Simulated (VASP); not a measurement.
A calculation with VASP 6.6.1 of Ta2Be (ASE script, structure from a POSCAR):

run.py

```python
from ase.calculators.vasp import Vasp
from ase.dft.bandgap import bandgap
from ase.io import read

atoms = read('POSCAR')
calc = Vasp(
    directory='calc',
    xc='pbe',
    pp='PBE',
    setups='materialsproject',
    prec='Accurate',
    encut=520,
    ediff=1e-06,
    ismear=0,
    sigma=0.02,
    lreal=False,
    lasph=True,
    nelm=80,
    algo='Fast',
    isif=2,
    lwave=False,
    lcharg=True,
    lelf=True,
    lvhar=True,
    kpts=[7, 7, 7],
    gamma=True,
)
atoms.calc = calc

print('energy (eV):', atoms.get_potential_energy())
print('free energy (eV):', atoms.get_potential_energy(force_consistent=True))
print('forces (eV/A):')
print(atoms.get_forces())
print('stress (eV/A^3, Voigt):', atoms.get_stress())
print('Fermi level (eV):', calc.get_fermi_level())
gap, top, bottom = bandgap(calc)
print('band gap (eV):', gap, 'from (spin, k, band)', top, 'to', bottom)
```

File POSCAR:

```
Ta2Be
1.0
   -3.0094492606      3.0094492606      2.4511559022
    3.0094492606     -3.0094492606      2.4511559022
    3.0094492606      3.0094492606     -2.4511559022
Ta Be
4 2
Direct
    0.1602002800      0.3397997200      0.5000000000
    0.3397997200      0.8397997200      0.1795994400
    0.6602002800      0.1602002800      0.8204005600
    0.8397997200      0.6602002800      0.5000000000
    0.7500000000      0.7500000000      0.0000000000
    0.2500000000      0.2500000000      0.0000000000
```

Potentials or basis: VASP PAW PBE potentials, release 64 (Ta_pv, Be_sv).

Command:

```sh
$ python run.py
```

The cell comes from a database or a generator and needn't be the stable form of this composition.

Task: Write the same calculation in another form: native input, structure from a POSCAR.

Result: As run:

INCAR

```
SYSTEM = Ta2Be
PREC = Accurate
ENCUT = 520
EDIFF = 1E-7
ISMEAR = 0
SIGMA = 0.02
LREAL = .FALSE.
LASPH = .TRUE.
NELM = 60
ALGO = Fast
ISIF = 2
LWAVE = .FALSE.
LCHARG = .FALSE.
GGA = PE
```

KPOINTS

```
regular mesh
0
G
  7 7 7
  0 0 0
```

Contents of POSCAR:

```
Ta2Be
1.0
   -3.0094492606      3.0094492606      2.4511559022
    3.0094492606     -3.0094492606      2.4511559022
    3.0094492606      3.0094492606     -2.4511559022
Ta Be
4 2
Cartesian
    2.0452200322      0.9642292284      0.0000000000
    2.0452200322     -0.9642292284      2.4511559022
    0.9642292284      3.9736784890      0.0000000000
    0.9642292284      2.0452200322      2.4511559022
    0.0000000000      0.0000000000      3.6767338533
    0.0000000000      0.0000000000      1.2255779511
```

Potentials or basis: VASP PAW PBE potentials, release 64 (Ta_pv, Be_sv).

Command:

```bash
$ cat potpaw_PBE.64/Ta_pv/POTCAR potpaw_PBE.64/Be_sv/POTCAR > POTCAR
$ mpirun -np 1 vasp_std > vasp.out
```

Both were run:

|  | ASE script, structure from a POSCAR | native input, structure from a POSCAR |
| --- | --- | --- |
| Pressure | 1.5 GPa | 1.5 GPa |
| Largest force | 0.147 eV/Å | 0.147 eV/Å |
| Band gap on the k mesh | none (metal or under the smearing width) | none (metal or under the smearing width) |

Keys that steer only the numerical path or the files written may differ.

Of two timed runs behind this (PBE single point; inputs of 6 atoms), the shorter took 4.5 min of wall time and the longer 5.7 min, on one MPI rank of AMD EPYC 7R43 (Zen 3). The hosts were shared with other jobs, which can slow a run.
